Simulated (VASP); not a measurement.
# TaC (Fm-3m) in VASP: notebook, part 2 of 3

VASP 6.6.1.

## 3. Electric field gradients, LDA

The input, INCAR:

```
PREC = Accurate
ENCUT = 520
EDIFF = 1E-8
ISMEAR = 0
SIGMA = 0.02
LREAL = F
LASPH = T
NELM = 100
ALGO = Normal
ISIF = 2
LWAVE = F
LCHARG = F
GGA = CA
LEFG = T
```

The input, KPOINTS:

```
Automatic mesh
0
Gamma
  10 10 10
```

The input, POSCAR:

```
TaC
1.0
    0.0000000000      2.2230000000      2.2230000000
    2.2230000000      0.0000000000      2.2230000000
    2.2230000000      2.2230000000      0.0000000000
Ta C
1 1
Direct
    0.0000000000      0.0000000000      0.0000000000
    0.5000000000      0.5000000000      0.5000000000
```

Potentials or basis: VASP PAW LDA potentials, release 64 (Ta_pv, C).

On the command line:

```console
cat potpaw_LDA.64/Ta_pv/POTCAR potpaw_LDA.64/C/POTCAR > POTCAR
mpirun -np 1 vasp_std > vasp.out
```

OUTCAR:

```text
PREC = Accurate
   ENCUT = 520
   EDIFF = 1E-8
   ISMEAR = 0
   LREAL = F
   LASPH = T
   NELM = 100
   ISIF = 2
   GGA = CA

 ion  position               nearest neighbor table
   1  0.000  0.000  0.000-   2 2.22   2 2.22   2 2.22   2 2.22   2 2.22   2 2.22
   2  0.500  0.500  0.500-   1 2.22   1 2.22   1 2.22   1 2.22   1 2.22   1 2.22

  LATTYP: Found a face centered cubic cell.
 ALAT       =     4.4460000000

  Lattice vectors:

 A1 = (   0.0000000000,   2.2230000000,   2.2230000000)
 A2 = (   2.2230000000,   0.0000000000,   2.2230000000)
 A3 = (   2.2230000000,   2.2230000000,   0.0000000000)

Analysis of symmetry for initial positions (statically):
=====================================================================
 Subroutine PRICEL returns:
 Original cell was already a primitive cell.

 Routine SETGRP: Setting up the symmetry group for a
 face centered cubic supercell.

 Subroutine GETGRP returns: Found 48 space group operations
 (whereof 48 operations were pure point group operations)
 out of a pool of 48 trial point group operations.

The static configuration has the point symmetry O_h .

Analysis of symmetry for dynamics (positions and initial velocities):
=====================================================================
 Subroutine PRICEL returns:
 Original cell was already a primitive cell.

 Routine SETGRP: Setting up the symmetry group for a
 face centered cubic supercell.

 Subroutine GETGRP returns: Found 48 space group operations
 (whereof 48 operations were pure point group operations)
 out of a pool of 48 trial point group operations.

The dynamic configuration has the point symmetry O_h .

 Subroutine INISYM returns: Found 48 space group operations
 (whereof 48 operations are pure point group operations),
 and found     1 'primitive' translations

----------------------------------------------------------------------------------------

                                     Primitive cell

  volume of cell :      21.9709

  direct lattice vectors                    reciprocal lattice vectors
     0.000000000  2.223000000  2.223000000    -0.224921278  0.224921278  0.224921278
     2.223000000  0.000000000  2.223000000     0.224921278 -0.224921278  0.224921278
     2.223000000  2.223000000  0.000000000     0.224921278  0.224921278 -0.224921278

  length of vectors
     3.143796749  3.143796749  3.143796749     0.389575080  0.389575080  0.389575080

  position of ions in fractional coordinates (direct lattice)
     0.000000000  0.000000000  0.000000000
     0.500000000  0.500000000  0.500000000

  ion indices of the primitive-cell ions
   primitive index   ion index
                 1           1
                 2           2

----------------------------------------------------------------------------------------

 KPOINTS: Automatic mesh

Automatic generation of k-mesh.
 Grid dimensions read from file:
 generate k-points for:   10   10   10
[... 80 lines left out ...]
   EFERMI_NEDOS =   21; number of points for ismear=-14 and -15
   IALGO  =     38    algorithm
   IMIX   =      4    mixing-type and parameters
     AMIX     =   0.40;   BMIX     =  1.00
     AMIX_MAG =   1.60;   BMIX_MAG =  1.00
  volume/ion in A,a.u.               =      10.99        74.13
  Fermi-wavevector in a.u.,A,eV,Ry     =   1.441526  2.724089 28.272865  2.077997
  Thomas-Fermi vector in A             =   2.560148
   LORBIT       =      0    0 simple, 1 ext, 2 COOP (PROOUT), +10 PAW based schemes
   GGA     = CA    functional components
   LHFCALC =     F    Hartree Fock is set to
   AEXX    =    0.0000 exact exchange contribution
   IVDW    =     0    specifies the selected vdW correction
   LEPSILON=     F    determine dielectric tensor
   LRPA    =     F    only Hartree local field effects (RPA)
 non-spin polarized calculation
 Gauss-broadening in eV      SIGMA  =   0.02
  energy-cutoff  :      520.00
  volume of cell :       21.97
 maximum number of plane-waves:       609
   NGX = 11   NGY = 11   NGZ = 11

 number of electron      15.0000001 magnetization

 Free energy of the ion-electron system (eV)
  ---------------------------------------------------
  ext. energy  EPLUGINS =         0.00000000
  ---------------------------------------------------
  free energy    TOTEN  =       -24.29361823 eV

  energy without entropy =      -24.29344663  energy(sigma->0) =      -24.29353243

 E-fermi :   8.2471     XC(G=0): -13.4098

 val. band max:        8.2425919117   @ k =   0.2000   0.0000   0.0000
 cond. band min:       8.4776020226   @ k =  -0.4000   0.3000   0.0000
 fundamental gap:      0.2350101109
 Fermi energy:         8.2470981310

 k-point     1 :       0.0000    0.0000    0.0000
  band No.  band energies     occupation
      1     -26.4696      2.00000
      2     -26.4696      2.00000
      3     -26.4696      2.00000
      4      -6.2998      2.00000
      5       6.9860      2.00000
      6       6.9860      2.00000
      7       6.9860      2.00000
      8       7.9297      2.00000
      9       7.9297      2.00000
     10       7.9297      2.00000
     11       8.9970      0.00000
[... 309 lines left out ...]
 k-point    24 :       0.4000    0.3000    0.0000
  band No.  band energies     occupation
      1     -27.0160      2.00000
      2     -26.6915      2.00000
      3     -26.6686      2.00000
      4      -3.9134      2.00000
      5       2.3977      2.00000
      6       4.0105      2.00000
      7       5.6944      2.00000
      8       6.5566      2.00000
      9      11.1036      0.00000
     10      12.3722      0.00000
     11      12.6032      0.00000

 [... further k-points ...]

------------------------ aborting loop because EDIFF is reached ----------------------------------------

  FORCE on cell =-STRESS in cart. coord.  units (eV):
  Direction    XX          YY          ZZ          XY          YZ          ZX
  --------------------------------------------------------------------------------------
  -------------------------------------------------------------------------------------
  Total       -0.8048059     -0.8048059     -0.8048059      0.0000000     -0.0000000      0.0000000
  in kB      -58.6885459    -58.6885459    -58.6885459      0.0000000     -0.0000000      0.0000000
  external PRESSURE =     -58.6885459 kB  Pullay stress =       0.0000000 kB

 VOLUME and BASIS-vectors are now :
 -----------------------------------------------------------------------------
  energy-cutoff  :      520.00
  volume of cell :       21.97
      direct lattice vectors                 reciprocal lattice vectors
     0.000000000  2.223000000  2.223000000    -0.224921278  0.224921278  0.224921278
     2.223000000  0.000000000  2.223000000     0.224921278 -0.224921278  0.224921278
     2.223000000  2.223000000  0.000000000     0.224921278  0.224921278 -0.224921278

 POSITION                                       TOTAL-FORCE (eV/Angst)
 -----------------------------------------------------------------------------------
      0.00000      0.00000      0.00000         0.000000     -0.000000     -0.000000
      2.22300      2.22300      2.22300        -0.000000      0.000000      0.000000
 -----------------------------------------------------------------------------------
    total drift:                                0.000000     -0.000000     -0.000000

  FREE ENERGIE OF THE ION-ELECTRON SYSTEM (eV)
  ---------------------------------------------------
  free  energy   TOTEN  =       -24.2936182309 eV

  energy  without entropy=      -24.2934466267  energy(sigma->0) =      -24.29353243

 Electric field gradients (V/A^2)
---------------------------------------------------------------------
 ion       V_xx      V_yy      V_zz      V_xy      V_xz      V_yz
---------------------------------------------------------------------
   1      -0.000    -0.000     0.000    -0.000    -0.000    -0.000
   2       0.000    -0.000     0.000     0.000     0.000     0.000
---------------------------------------------------------------------

 Electric field gradients after diagonalization (V/A^2)
 (convention: |V_zz| > |V_xx| > |V_yy|)
----------------------------------------------------------------------
 ion       V_xx      V_yy      V_zz     asymmetry (V_yy - V_xx)/ V_zz
----------------------------------------------------------------------
   1       0.000     0.000    -0.001       0.000
   2      -0.000    -0.000     0.001       0.000
----------------------------------------------------------------------

           NMR quadrupolar parameters

 Cq : quadrupolar parameter    Cq=e*Q*V_zz/h
 eta: asymmetry parameters     (V_yy - V_xx)/ V_zz
 Q  : nuclear electric quadrupole moment in mb (millibarn)
----------------------------------------------------------------------
 ion       Cq(MHz)       eta       Q (mb)
----------------------------------------------------------------------
   1      -0.000       0.000       1.000
   2       0.000       0.000       1.000
----------------------------------------------------------------------
```

OSZICAR:

```text
N       E                     dE             d eps       ncg     rms          rms(c)
DAV:   1     0.727541943587E+02    0.72754E+02   -0.82242E+03  1034   0.133E+03
DAV:   2    -0.244871391680E+02   -0.97241E+02   -0.94002E+02  1197   0.314E+02
DAV:   3    -0.277198662011E+02   -0.32327E+01   -0.30977E+01  1340   0.495E+01
DAV:   4    -0.277761538972E+02   -0.56288E-01   -0.56100E-01  1192   0.572E+00
DAV:   5    -0.277771110006E+02   -0.95710E-03   -0.95668E-03  1386   0.636E-01    0.247E+01
DAV:   6    -0.244070877918E+02    0.33700E+01   -0.16598E+01  1128   0.318E+01    0.954E+00
DAV:   7    -0.243280338874E+02    0.79054E-01   -0.35837E-01  1150   0.531E+00    0.570E+00
DAV:   8    -0.242954951348E+02    0.32539E-01   -0.78198E-02  1123   0.237E+00    0.340E-01
DAV:   9    -0.242938720810E+02    0.16231E-02   -0.11535E-02  1169   0.672E-01    0.147E-01
DAV:  10    -0.242936328807E+02    0.23920E-03   -0.14748E-03  1152   0.371E-01    0.294E-02
DAV:  11    -0.242936184223E+02    0.14458E-04   -0.64806E-05  1192   0.795E-02    0.145E-02
DAV:  12    -0.242936182591E+02    0.16318E-06   -0.50653E-06  1270   0.228E-02    0.208E-03
DAV:  13    -0.242936182403E+02    0.18842E-07   -0.86755E-08  1159   0.379E-03    0.112E-03
DAV:  14    -0.242936182298E+02    0.10471E-07   -0.70960E-08  1105   0.185E-03    0.218E-04
DAV:  15    -0.242936182309E+02   -0.10377E-08   -0.27053E-09   556   0.414E-04
   1 F= -.24293618E+02 E0= -.24293532E+02  d E =-.171604E-03
```

It took 11 s on 1 thread of AMD EPYC 7R43 (Zen 3), shared host; peak memory 0.1 GiB.

Results:

```yaml
Free_energy: -24.2936 eV
Pressure: -5.9 GPa
Band_gap_on_the_k_mesh: none (metal or under the smearing width)
```

Electric field gradients, principal values (V/Å²):
| atom | Vxx | Vyy | Vzz |
| --- | --- | --- | --- |
| 1 Ta | 0.000 | 0.000 | -0.001 |
| 2 C | 0.000 | 0.000 | 0.001 |

The run has no spin-orbit coupling, so splittings on Ta are missing.

## 4. Core levels, LDA

The input, INCAR:

```
ALGO = Normal
EDIFF = 1E-7
ENCUT = 520
ICORELEVEL = 1
ISIF = 2
ISMEAR = 0
LASPH = True
LCHARG = False
LREAL = False
LWAVE = False
NELM = 60
PREC = Accurate
SIGMA = 0.02
```

The input, KPOINTS:

```
k-points
0
Gamma
  10 10 10
```

POSCAR is that of step 3.

Potentials or basis: VASP PAW LDA potentials, release 64 (Ta_pv, C).

On the command line:

```console
cat potpaw_LDA.64/Ta_pv/POTCAR potpaw_LDA.64/C/POTCAR > POTCAR
mpirun -np 1 vasp_std > vasp.out
```

OUTCAR:

```text
EDIFF = 1E-7
   ENCUT = 520
   ISIF = 2
   ISMEAR = 0
   LASPH = True
   LREAL = False
   NELM = 60
   PREC = Accurate

 ion  position               nearest neighbor table
   1  0.000  0.000  0.000-   2 2.22   2 2.22   2 2.22   2 2.22   2 2.22   2 2.22
   2  0.500  0.500  0.500-   1 2.22   1 2.22   1 2.22   1 2.22   1 2.22   1 2.22

  LATTYP: Found a face centered cubic cell.
 ALAT       =     4.4460000000

  Lattice vectors:

 A1 = (   0.0000000000,   2.2230000000,   2.2230000000)
 A2 = (   2.2230000000,   0.0000000000,   2.2230000000)
 A3 = (   2.2230000000,   2.2230000000,   0.0000000000)

Analysis of symmetry for initial positions (statically):
=====================================================================
 Subroutine PRICEL returns:
 Original cell was already a primitive cell.

 Routine SETGRP: Setting up the symmetry group for a
 face centered cubic supercell.

 Subroutine GETGRP returns: Found 48 space group operations
 (whereof 48 operations were pure point group operations)
 out of a pool of 48 trial point group operations.

The static configuration has the point symmetry O_h .

Analysis of symmetry for dynamics (positions and initial velocities):
=====================================================================
 Subroutine PRICEL returns:
 Original cell was already a primitive cell.

 Routine SETGRP: Setting up the symmetry group for a
 face centered cubic supercell.

 Subroutine GETGRP returns: Found 48 space group operations
 (whereof 48 operations were pure point group operations)
 out of a pool of 48 trial point group operations.

The dynamic configuration has the point symmetry O_h .

 Subroutine INISYM returns: Found 48 space group operations
 (whereof 48 operations are pure point group operations),
 and found     1 'primitive' translations

----------------------------------------------------------------------------------------

[... 119 lines left out ...]
   AEXX    =    0.0000 exact exchange contribution
   IVDW    =     0    specifies the selected vdW correction
   LEPSILON=     F    determine dielectric tensor
   LRPA    =     F    only Hartree local field effects (RPA)
 non-spin polarized calculation
 Gauss-broadening in eV      SIGMA  =   0.02
  energy-cutoff  :      520.00
  volume of cell :       21.97
 maximum number of plane-waves:       609
   NGX = 11   NGY = 11   NGZ = 11

 number of electron      15.0000001 magnetization

 Free energy of the ion-electron system (eV)
  ---------------------------------------------------
  ext. energy  EPLUGINS =         0.00000000
  ---------------------------------------------------
  free energy    TOTEN  =       -24.29361824 eV

  energy without entropy =      -24.29344664  energy(sigma->0) =      -24.29353244

 the core state eigenenergies are
   1-  1s -66870.7875  2s -11490.9797  2p -10083.8086  3s  -2623.4097  3p  -2203.9381
       3d  -1712.6166  4s   -523.7468  4p   -385.8011  4d   -208.7457  4f    -12.2826
       5s    -59.9416
   2-  1s   -254.4405

 E-fermi :   8.2471     XC(G=0): -13.4098

 val. band max:        8.2425529331   @ k =   0.2000   0.0000   0.0000
 cond. band min:       8.4776078111   @ k =  -0.4000   0.3000   0.0000
 fundamental gap:      0.2350548780
 Fermi energy:         8.2470591505

 k-point     1 :       0.0000    0.0000    0.0000
  band No.  band energies     occupation
      1     -26.4697      2.00000
      2     -26.4697      2.00000
      3     -26.4697      2.00000
      4      -6.2997      2.00000
      5       6.9860      2.00000
      6       6.9860      2.00000
      7       6.9860      2.00000
      8       7.9298      2.00000
      9       7.9298      2.00000
     10       7.9298      2.00000
     11       8.9969      0.00000
[... 267 lines left out ...]
 k-point    21 :      -0.3000    0.2000    0.0000
  band No.  band energies     occupation
      1     -27.0368      2.00000
      2     -26.7344      2.00000
      3     -26.5493      2.00000
      4      -2.9031      2.00000
      5       1.0853      2.00000

------------------------ aborting loop because EDIFF is reached ----------------------------------------

  FORCE on cell =-STRESS in cart. coord.  units (eV):
  Direction    XX          YY          ZZ          XY          YZ          ZX
  --------------------------------------------------------------------------------------
  -------------------------------------------------------------------------------------
  Total       -0.8045756     -0.8045756     -0.8045756      0.0000000      0.0000000      0.0000000
  in kB      -58.6717510    -58.6717510    -58.6717510      0.0000000      0.0000000      0.0000000
  external PRESSURE =     -58.6717510 kB  Pullay stress =       0.0000000 kB

 VOLUME and BASIS-vectors are now :
 -----------------------------------------------------------------------------
  energy-cutoff  :      520.00
  volume of cell :       21.97
      direct lattice vectors                 reciprocal lattice vectors
     0.000000000  2.223000000  2.223000000    -0.224921278  0.224921278  0.224921278
     2.223000000  0.000000000  2.223000000     0.224921278 -0.224921278  0.224921278
     2.223000000  2.223000000  0.000000000     0.224921278  0.224921278 -0.224921278

 POSITION                                       TOTAL-FORCE (eV/Angst)
 -----------------------------------------------------------------------------------
      0.00000      0.00000      0.00000        -0.000000      0.000000      0.000000
      2.22300      2.22300      2.22300         0.000000      0.000000     -0.000000
 -----------------------------------------------------------------------------------
    total drift:                                0.000000     -0.000000     -0.000000

  FREE ENERGIE OF THE ION-ELECTRON SYSTEM (eV)
  ---------------------------------------------------
  free  energy   TOTEN  =       -24.2936182401 eV

  energy  without entropy=      -24.2934466359  energy(sigma->0) =      -24.29353244
```

stdout:

```text
POSCAR found type information on POSCAR TaC
 POSCAR found :  2 types and       2 ions
 scaLAPACK will be used
 LDA part: xc-table for (Slater(with rela. corr.)+CA(PZ))
 , standard interpolation
 POSCAR, INCAR and KPOINTS ok, starting setup
 FFT: planning ... GRIDC
 FFT: planning ... GRID_SOFT
 FFT: planning ... GRID
 WAVECAR not read
 entering main loop
```

It took 12 s on 1 thread of AMD EPYC 7R43 (Zen 3), shared host; peak memory 0.09 GiB.

What came out:

```yaml
Free_energy: -24.2936 eV
Pressure: -5.9 GPa
Band_gap_on_the_k_mesh: none (metal or under the smearing width)
```

Core levels (eV, on the scale of the bands):
| atom | levels |
| --- | --- |
| 1 Ta | 1s -66870.8, 2s -11491.0, 2p -10083.8, 3s -2623.4, 3p -2203.9, 3d -1712.6, 4s -523.7, 4p -385.8, 4d -208.7, 4f -12.3, 5s -59.9 |
| 2 C | 1s -254.4 |

The run has no spin-orbit coupling, so splittings on Ta are missing.

[end of part 2 of 3]
